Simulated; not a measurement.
**TlBiTe2: how the settings move a single-point run**

Aim: see which settings change the result for TlBiTe2, by how much, and at what cost.

The COD entry's cell or inner coordinates are ideal or old and differ from later refinements, so a difference from it is no clean test against experiment.

Program: an electronic-structure code. Level of theory: reference: DFT, PBE, PAW with the program's default frozen-core files, scalar-relativistic. These are calculated values, not measurements.

## 1. The structure to begin with

Symmetry: R-3m, No. 166, trigonal system. The conventional cell has a = 4.527 Å, b = 4.527 Å, c = 23.118 Å, α = 90.00°, β = 90.00°, γ = 120.00°. Tl (site symmetry -3m) has 6 Te at 3.25 Å as nearest neighbours. Around Bi (site symmetry -3m) lie 6 Te at 3.25 Å. Te (site symmetry 3m) has 3 Tl at 3.25 Å and 3 Bi at 3.25 Å as nearest neighbours.

Coordinates:

```cif
data_structure
_symmetry_space_group_name_H-M 'P 1'
_symmetry_Int_Tables_number 1
_cell_length_a 8.1370
_cell_length_b 8.1370
_cell_length_c 8.1370
_cell_angle_alpha 32.300
_cell_angle_beta 32.300
_cell_angle_gamma 32.300
_cell_volume 136.74
loop_
_atom_site_label
_atom_site_type_symbol
_atom_site_fract_x
_atom_site_fract_y
_atom_site_fract_z
_atom_site_occupancy
Tl1 Tl 0.00000 0.00000 0.00000 1
Bi1 Bi 0.50000 0.50000 0.50000 1
Te1 Te 0.75000 0.75000 0.75000 1
Te2 Te 0.25000 0.25000 0.25000 1
```

## 2. Reference

input.yaml

```yaml
crystal:
  lattice:
    - [2.2633326792, 1.3067357316, 7.7058812461]
    - [-2.2633326792, 1.3067357316, 7.7058812461]
    - [0.0, -2.6134714632, 7.7058812461]
  atoms:
    - { symbol: Tl, position: [0.0, 0.0, 0.0] }
    - { symbol: Bi, position: [0.5, 0.5, 0.5] }
    - { symbol: Te, position: [0.75, 0.75, 0.75] }
    - { symbol: Te, position: [0.25, 0.25, 0.25] }
kpoints:
  mp_grid: { grid: [10, 10, 10] }
  band_path:
    path:
      - [0.0, 0.0, 0.0]
      - [0.5, 0.5, 0.5]
      - [0.8141625592, 0.1858374408, 0.5]
      - [0.5, -0.1858374408, 0.1858374408]
      - [0.5, 0.0, 0.0]
      - [0.0, 0.0, 0.0]
      - [0.3429187204, -0.3429187204, 0.0]
      - [0.6570812796, 0.0, 0.3429187204]
      - [0.5, 0.0, 0.5]
    npoints: 14
scf:
  occupations: { method: fermi_dirac, width: 0.05 }
hamiltonian:
  xc: pbe
  pseudopotentials: { kind: paw }
output:
  forces: true
  stress: true
  eigenvalues: true
  efg: { contact_densities: true }
  populations: true
  bader: true
  dos: { projected: true, de: 0.2, e_range: [-14, 8] }
  write_density: true
  write_potential: true
  elf: true
  volumetric_format: npy
```

Launch:

```console
$ dft run input.yaml --threads 1 --pin off --max-ram 3072MiB --backend cpu --events-out ev --progress --plain --runs-dir out
```

From the output:

```text
[...]
Basis set: ecut = 420 eV, 2671 PW (Γ), FFT grids on a1−a2, a2, −a2+a3, exchange–correlation on 64×120×64 points (8 copies of the dense FFT grid, shifted against one another)
[...]
k-points: 116 of 1000
[...]
SCF iter   1: F=—  HF=-37801.685417 eV  |F-HF|=—  |Δ(HF+E_count)|=         —  Δρ=8.05e-4  dr2=8.11e-4  ethr=1.77e-3  ⟨swp⟩=8.2  Hψ=18545  notcnv=0
preconditioner: auto → Resta (q_TF=auto, 2.378 Å⁻¹)  ε∞=4.0  [insulator: Δε(μ)=0.200 eV  Ē_g=10.082 eV  σ=0.050 eV  W_gap=0.75  n_scr=28 (ndim 8)  ℏωp=17.4 eV  f_vac=0.018  D(μ)=0.02/eV (n_scr^D=0)  ε∞_Penn≈4.0]
SCF iter   2: F=—  HF=-37801.682165 eV  |F-HF|=—  |Δ(HF+E_count)|=   3.25e-3  Δρ=4.37e-4  dr2=2.67e-4  ethr=1.35e-6  ⟨swp⟩=3.1  Hψ=10821  notcnv=0  defer=3
[...]
SCF iter   6: F=—  HF=-37801.682311 eV  |F-HF|=—  |Δ(HF+E_count)|=   2.92e-7  Δρ=4.51e-6  dr2=1.40e-7  ethr=1.21e-9  ⟨swp⟩=2.0  Hψ=7610  notcnv=0  defer=3
SCF iter   7: F=-37801.682311 eV  HF=-37801.682311 eV  |F-HF|=4.10e-9  |Δ(HF+E_count)|=   2.92e-8  Δρ=2.71e-6  dr2=8.67e-9  ethr=1.67e-10  ⟨swp⟩=11.8  Hψ=30931  notcnv=0
[...]
SCF converged after 7 iterations
Free energy (F): -37801.682311 eV
[...]
E sigma→0 (E₀):  -37801.682187 eV
[...]
Fermi energy:    8.947329 eV
[...]
  P = ⅓ Tr σ = 0.7187 GPa (7.187 kbar)
[...]
```

Run time: 88 s. Hardware: 1 thread of Arm Neoverse V1, shared host.

## 3. Changing settings: dispersion d3bjatm

input.yaml, as its differences from that of step 2:

```diff
@@ -29,2 +29,3 @@
   pseudopotentials: { kind: paw }
+  dispersion: d3bjatm
 output:
@@ -35,4 +36,2 @@
   populations: true
-  bader: true
-  dos: { projected: true, de: 0.2, e_range: [-14, 8] }
   write_density: true
```

Launch:

```console
$ dft run input.yaml --threads 1 --pin off --max-ram 3072MiB --backend cpu --events-out ev --progress --plain --runs-dir out
```

Output, shortened:

```text
[...]
Te, Tl, Bi: output.efg is read without spin–orbit coupling, which moves field gradients at and beside such atoms by some per cent and up to a factor of two; PAW files take it under magnetization.noncollinear and magnetization.spin_orbit
[...]
Pseudopotentials: kind: paw
Pseudopotential: Tl, paw, valence charge 13, recommended cutoff 420 eV (normal)
Pseudopotential: Bi, paw, valence charge 15, recommended cutoff 420 eV (normal)
Pseudopotential: Te, paw, valence charge 16, recommended cutoff 420 eV (normal)
Functional definition: PBE
[...]
Crystal: 4 atoms, lattice volume = 136.744 Å³
Basis set: ecut = 420 eV, 2671 PW (Γ), FFT grids on a1−a2, a2, −a2+a3, exchange–correlation on 64×120×64 points (8 copies of the dense FFT grid, shifted against one another)
Bands: 36, of which v1, the nominal top of the filled ones, is band 30 counted from 1 (29 counted from 0)
Symmetry: 12 space group operations
Space group: R-3m (ITA 166), of the structure as read, at distance tolerance 5.2e-5 Å
k-points: 116 of 1000
[...]
SCF iter   1: F=—  HF=-37803.200710 eV  |F-HF|=—  |Δ(HF+E_count)|=         —  Δρ=8.05e-4  dr2=8.11e-4  ethr=1.77e-3  ⟨swp⟩=8.2  Hψ=18545  notcnv=0
[...]
SCF iter   7: F=-37803.197604 eV  HF=-37803.197604 eV  |F-HF|=4.09e-9  |Δ(HF+E_count)|=   2.92e-8  Δρ=2.71e-6  dr2=8.67e-9  ethr=1.67e-10  ⟨swp⟩=11.8  Hψ=30931  notcnv=0
[...]
NSCF: frozen V_eff on 113 k-points
SCF converged after 7 iterations
Free energy (F): -37803.197604 eV
[...]
E sigma→0 (E₀):  -37803.197480 eV
Entropy (-TS):   -0.000248 eV (-0.062 meV/atom)
Fermi energy:    8.947329 eV
[...]
--- Forces (eV/Å), atoms counted from 1 ---
  atom   1  Tl     0.00000000    -0.00000000    -0.00000000
  atom   2  Bi     0.00000000     0.00000000    -0.00000000
  atom   3  Te     0.00000000    -0.00000000     0.82286919
  atom   4  Te     0.00000000     0.00000000    -0.82286919
[...]
--- Stress (GPa, compression-positive) ---
       -0.743335       0.000000       0.000000
        0.000000      -0.743335      -0.000000
        0.000000      -0.000000      -1.662898
  P = ⅓ Tr σ = -1.0499 GPa (-10.499 kbar)
--- PAW observables at the nuclei: V_zz in 10²¹ V/m², potentials from the cell's mean, atoms counted from 1 ---
  atom   1  Tl V_zz =    -0.950719   η = 0.0000   by run symmetry: allowed
            electrostatic potential = -17132.446839 V   contact ρ = 15283875.852050 e/Å³
  atom   2  Bi V_zz =    +0.337271   η = 0.0000   by run symmetry: allowed
            electrostatic potential = -17828.528675 V   contact ρ = 17906616.157638 e/Å³
  atom   3  Te V_zz =    +2.737305   η = 0.0000   by run symmetry: allowed
            electrostatic potential = -8648.833142 V   contact ρ = 1468745.514244 e/Å³
  atom   4  Te V_zz =    +2.737305   η = 0.0000   by run symmetry: allowed
            electrostatic potential = -8648.833142 V   contact ρ = 1468745.514244 e/Å³
--- Band table (eV; the first three rows and the last of 116) ---
[...]
--- Löwdin populations: 4 sites ---
  site symbol       q [e]
     0     Tl     13.1625
     1     Bi     14.6037
     2     Te     16.0650
     3     Te     16.0650
  spilling = 0.001729 (of n_electrons = 60.000000)
```

Wall time 60 s (1 thread of Arm Neoverse V1, shared host).

The energy moves by -378.8 meV/atom, nearly all of it the dispersion term itself (-378.8 meV/atom); that offset belongs to the model and is no gain or loss of stability; the pressure goes from 0.7 to -1.0 GPa.

## 4. Changed: occupations.method methfessel_paxton, occupations.width 0.15, chi_scale 0.0

input.yaml, as its differences from that of step 2:

```diff
@@ -25,3 +25,4 @@
 scf:
-  occupations: { method: fermi_dirac, width: 0.05 }
+  occupations: { method: methfessel_paxton, width: 0.15 }
+  initial_density: { chi_scale: 0.0 }
 hamiltonian:
@@ -35,7 +36 @@
   populations: true
-  bader: true
-  dos: { projected: true, de: 0.2, e_range: [-14, 8] }
-  write_density: true
-  write_potential: true
-  elf: true
-  volumetric_format: npy
```

Launch:

```console
$ dft run input.yaml --threads 1 --pin off --max-ram 3072MiB --backend cpu --events-out ev --progress --plain --runs-dir out
```

Output, shortened:

```text
[...]
Te, Tl, Bi: output.efg is read without spin–orbit coupling, which moves field gradients at and beside such atoms by some per cent and up to a factor of two; PAW files take it under magnetization.noncollinear and magnetization.spin_orbit
[...]
[... 5 set-up lines as earlier in the session ...]
[...]
Crystal: 4 atoms, lattice volume = 136.744 Å³
Basis set: ecut = 420 eV, 2671 PW (Γ), FFT grids on a1−a3, a2−a3, a3, exchange–correlation on 64×64×120 points (8 copies of the dense FFT grid, shifted against one another)
Bands: 36, of which v1, the nominal top of the filled ones, is band 30 counted from 1 (29 counted from 0)
[...]
  P = ⅓ Tr σ = 0.7184 GPa (7.184 kbar)
--- PAW observables at the nuclei: V_zz in 10²¹ V/m², potentials from the cell's mean, atoms counted from 1 ---
  atom   1  Tl V_zz =    -0.961891   η = 0.0000   by run symmetry: allowed
            electrostatic potential = -17132.447022 V   contact ρ = 15283876.024073 e/Å³
  atom   2  Bi V_zz =    +0.309749   η = 0.0000   by run symmetry: allowed
            electrostatic potential = -17828.528629 V   contact ρ = 17906616.046386 e/Å³
  atom   3  Te V_zz =    +2.768479   η = 0.0000   by run symmetry: allowed
            electrostatic potential = -8648.833815 V   contact ρ = 1468745.486079 e/Å³
  atom   4  Te V_zz =    +2.768479   η = 0.0000   by run symmetry: allowed
            electrostatic potential = -8648.833815 V   contact ρ = 1468745.486079 e/Å³
--- Band table (eV; the first three rows and the last of 116) ---
[...]
--- Löwdin populations: 4 sites ---
  site symbol       q [e]
     0     Tl     13.1625
     1     Bi     14.6036
     2     Te     16.0651
     3     Te     16.0651
  spilling = 0.001728 (of n_electrons = 60.000000)
```

Wall time 54 s (1 thread of Arm Neoverse V1, shared host).

Changing the smearing and start leaves the energy as it was (0.0 meV/atom).

## 5. All runs together

| run | ending | energy change | pressure (GPa) | gap (eV) | force (eV/Å) | cycles | time |
| --- | --- | --- | --- | --- | --- | --- | --- |
| reference | converged | 0 | 0.7 | 0.20 | 0.82 | 7 | 88 s |
| 1: dispersion d3bjatm | converged | -378.8 meV/atom (offset of the dispersion model) | -1.0 | 0.20 | 0.82 | 7 | 60 s |
| 2: occupations.method methfessel_paxton, occupations.width 0.15, chi_scale 0.0 | converged | 0.0 meV/atom (σ→0) | 0.7 | 0.20 | 0.82 | 8 | 54 s |

Times don't compare one to one where runs were asked for different outputs or read a saved state (see the inputs); cycles may leave out searches for a lower state.

Residual by cycle in the longest SCF loop of each run; runs are numbered as in the table. The quantity is the density residual dr2, in eV.

| cycle | reference | run 1 | run 2 |
| --- | --- | --- | --- |
| 1 | 8.1e-4 | 8.1e-4 | 1.34 |
| 2 | 2.7e-4 | 2.7e-4 | 0.12 |
| 3 | 6.0e-5 | 6.0e-5 | 0.0162 |
| 4 | 4.1e-6 | 4.1e-6 | 5.7e-4 |
| 5 | 7.3e-7 | 7.3e-7 | 4.9e-5 |
| 6 | 1.4e-7 | 1.4e-7 | 6.0e-6 |
| 7 | 8.7e-9 | 8.7e-9 | 2.8e-7 |
| 8 | - | - | 9.7e-9 |

What this shows: «occupations.method methfessel_paxton, occupations.width 0.15, chi_scale 0.0» leaves the energy as it was. The pressure spans -1.0 to 0.7 GPa over the reference and the converged variants. The gap of the reference lacks spin-orbit coupling, though the cell holds Te, Tl and Bi.
